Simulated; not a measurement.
GaP: Pb on a Ga site

Computed with a plane-wave PAW code (scalar-relativistic, PAW set soft_2): PBE, collinear spin where a state has unpaired electrons to hold, 420 eV cutoff, k-mesh 2×2×2 shifted by half a step.

The relaxed host crystal (Kohn–Sham gap 1.58 eV over the whole zone):

```
Ga P
1.0
     0.00000    2.75256    2.75256
     2.75256    0.00000    2.75256
     2.75256    2.75256    0.00000
Ga P
1 1
Direct
  0.00000 0.00000 0.00000
  0.25000 0.25000 0.25000
```

Supercell of 32 atoms, rows of the matrix [[1,1,-3],[1,1,1],[1,-3,1]] times the cell vectors; Pb on a Ga site at (0.000, 0.000, 0.000) in fractions of the cell above. Atoms are relaxed at the host's cell; charged cells sit in a uniform background.

The defect was relaxed in the charges +1, 0. Distances from the Pb atom (Å), by shell of the perfect crystal:

| shell | perfect crystal | state A | state B |
| --- | --- | --- | --- |
| 4 P | 2.38 | 2.58 | 2.65 |

| state | moment of the cell (μB) | moment on Pb (μB) | gap of the cell on the mesh (eV) | carriers |
| --- | --- | --- | --- | --- |
| A | 0.00 | 0.00 | 1.80 | none in the bands |
| B | 0.50 | 0.04 | 0.00 | level in the gap, partly filled |

On this mesh the host's own supercell has a gap of 2.30 eV.

Q: Which state has which charge?

A: A has charge +1; B has charge 0.

Q: What do these numbers say about the valence and the carriers?

A: At charge 0 a level in the gap is left partly filled; a distortion or another spin state could split it and lower the energy.

Formation energy of the neutral defect: 2.48 eV, taking atoms from and to the elements' standard states (no corrections for gases), so it belongs to those chemical potentials alone.

Charge-transition levels, with point-charge and potential-alignment terms: (+1/0) lies 1.02 eV above the valence band top. Lowest charge for a Fermi level at the valence band top: +1, at mid gap: +1, at the conduction band bottom: 0 (among the charges +1, 0). With the Fermi level at the valence band top the state +1 costs 1.47 eV, and 2.26 eV with the Fermi level at mid gap, which lies 0.79 eV above the valence band top; atoms are taken from and to the elements' standard states.

Caveats: semilocal functionals make gaps too small, which shifts levels too; small supercell, so energies and levels can be off by tenths of an eV; the atoms kept the symmetry of the start, so a distorted state could lie lower; the program doubts the potential alignment, as is usual in cells this small.

Timing: 6 of the runs behind this needed 0.85 to 62 s of wall time each (median 4.7 s), on 8 threads of Arm Neoverse V2. For example: PBE cell relaxation (2 atoms), 1.4 s; PBE single point (32 atoms), 4.3 s; PBE phonon run, 5 s; PBE relaxation (2 runs, 32 atoms), 24 to 62 s each. Launch command: `dft run input.yaml --threads 8 --pin off --max-ram 16384MiB --backend cpu --events-out ev --progress --plain --runs-dir out`. The times give a sense of scale, and aren't a controlled comparison. The machines were shared, and the program was a development build.
